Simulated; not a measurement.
# Tl2S with Te replacing S: Gradients around a point defect

Defect: Te replacing S, neutral cell, 27 atoms; a cell of Tl2S (space group R3) built from a structure deposited in the COD, with all atoms left at the host's positions.

Space group R3:H (No. 146); a = 12.1500, c = 18.1900 Å, γ = 120.00°.

```
site  Wyckoff  site symmetry       x       y       z
 Tl1       9b              1  0.4590  0.8697  0.5886
 Tl4       9b              1  0.8018  0.5732  0.5698
 Tl7       9b              1  0.1398  0.2386  0.5675
Tl10       9b              1  0.5740  0.7727  0.7713
Tl13       9b              1  0.2066  0.0821  0.4179
Tl16       9b              1  0.2045  0.0791  0.7517
 S19       3a             3.  0.0000  0.0000  0.0365
 S20       3a             3.  0.0000  0.0000  0.3078
  Te       3a             3.  0.0000  0.0000  0.6406
 S22       9b              1  0.6692  0.9963  0.3602
 S25       9b              1  0.3325  0.9901  0.6467
```

One atom of each set is listed; the run and its k-mesh use a cell of 27 atoms with edges of 9.27, 9.27, 9.27 Å.

The numbers come from a DFT calculation (PBE, plane waves and PAW, scalar-relativistic, 420 eV cutoff, Γ-centred 2×2×2 k-points, Fermi–Dirac smearing 0.01 eV).

Conventions: |V_zz| ≥ |V_yy| ≥ |V_xx|, η = (V_xx − V_yy)/V_zz, C_Q = eQV_zz/h.

Moments used: Q(33S) = -69.40 mb. A dash for C_Q marks nuclei without such a moment.

The last gradient column comes from a run on the pure host: its own cell of 27 atoms at the same lattice, PBE, 3×3×3 k-points, atoms as given. Small differences can come from the two k-meshes.

(1) List the sites by distance from the defect with their parameters.

## Answers

(1) The run is not spin-polarised.

```json
{"site": "Te", "atoms alike": "1", "distance (Å)": "0.00", "to the next image (Å)": "9.27", "V_zz (10²¹ V/m²)": "-0.33", "η": "0.00", "C_Q (MHz)": "–", "V_zz (η) in the pure host": "S -1.08 (0.00)"}
{"site": "Tl7", "atoms alike": "3", "distance (Å)": "2.85", "to the next image (Å)": "6.54", "V_zz (10²¹ V/m²)": "-19.34", "η": "0.92", "C_Q (MHz)": "–", "V_zz (η) in the pure host": "13.15 (0.52)"}
{"site": "Tl16", "atoms alike": "3", "distance (Å)": "2.97", "to the next image (Å)": "6.33", "V_zz (10²¹ V/m²)": "13.55", "η": "0.73", "C_Q (MHz)": "–", "V_zz (η) in the pure host": "-11.69 (0.76)"}
{"site": "S25", "atoms alike": "3", "distance (Å)": "4.10", "to the next image (Å)": "7.24", "V_zz (10²¹ V/m²)": "-1.52", "η": "0.28", "C_Q (MHz)": "2.55", "V_zz (η) in the pure host": "-1.63 (0.30)"}
{"site": "S22", "atoms alike": "3", "distance (Å)": "4.16", "to the next image (Å)": "6.48", "V_zz (10²¹ V/m²)": "-1.74", "η": "0.41", "C_Q (MHz)": "2.92", "V_zz (η) in the pure host": "-2.01 (0.25)"}
{"site": "Tl13", "atoms alike": "3", "distance (Å)": "4.60", "to the next image (Å)": "6.30", "V_zz (10²¹ V/m²)": "-13.56", "η": "0.70", "C_Q (MHz)": "–", "V_zz (η) in the pure host": "-13.26 (0.65)"}
{"site": "Tl4", "atoms alike": "3", "distance (Å)": "4.68", "to the next image (Å)": "7.65", "V_zz (10²¹ V/m²)": "-10.34", "η": "0.98", "C_Q (MHz)": "–", "V_zz (η) in the pure host": "9.89 (0.97)"}
{"site": "Tl10", "atoms alike": "3", "distance (Å)": "5.08", "to the next image (Å)": "7.03", "V_zz (10²¹ V/m²)": "12.49", "η": "0.78", "C_Q (MHz)": "–", "V_zz (η) in the pure host": "12.24 (0.71)"}
{"site": "Tl1", "atoms alike": "3", "distance (Å)": "5.55", "to the next image (Å)": "6.02", "V_zz (10²¹ V/m²)": "-14.74", "η": "0.53", "C_Q (MHz)": "–", "V_zz (η) in the pure host": "-14.61 (0.54)"}
{"site": "S19", "atoms alike": "1", "distance (Å)": "7.11", "to the next image (Å)": "7.11", "V_zz (10²¹ V/m²)": "-1.35", "η": "0.00", "C_Q (MHz)": "2.26", "V_zz (η) in the pure host": "-1.45 (0.00)"}
```

The nearest sites are listed, then the nearest (where missing) and the farthest of each element: 10 of 11 sites, with |V_zz| up to 1.22 on the others.

Against the pure host, among the host's own atoms, the gradient tensor moves most on Tl7 at 2.85 Å, by 12.25 along its most changed direction (V_zz from 13.15 to -19.34, now along another axis); on S19, the farthest listed (7.11 Å), it moves by 0.10. On Tl7, Tl16 and Tl4 the largest value lies along another axis than in the host, so the two V_zz can't be compared directly.

The impurity has 6 Tl at 2.85–2.97 Å.

The defect repeats with the cell of 27 atoms, so it feels its images. Tl1 and S19 lie about as near to a second image as to the first, so V_zz and η there (zeros too) aren't those beside a lone defect. Spin–orbit coupling is left out, which by the program's warning shifts gradients at and beside heavy atoms such as Tl by some per cent, and by up to a factor of two. With a gap of 0.8 eV on this mesh, small gradients can still move by 0.1 × 10²¹ V/m² or more as the k-mesh gets denser. The neighbours have not yet relaxed around the defect (largest force 1.3 eV/Å), and relaxing can change the values around it severalfold. Where η is near 1 the sign of V_zz means little.

Run times: of two timed runs behind this (inputs of 27 atoms), the shorter needed 72 s of wall time and the longer 76 s, on 1 to 4 threads of Arm Neoverse N1 or Arm Neoverse V1. Launch command of the longer: `dft run input.yaml --threads 1 --pin off --max-ram 3072MiB --backend cpu --events-out ev --progress --plain --runs-dir out`. The machines were shared with other jobs. The program was a development build.
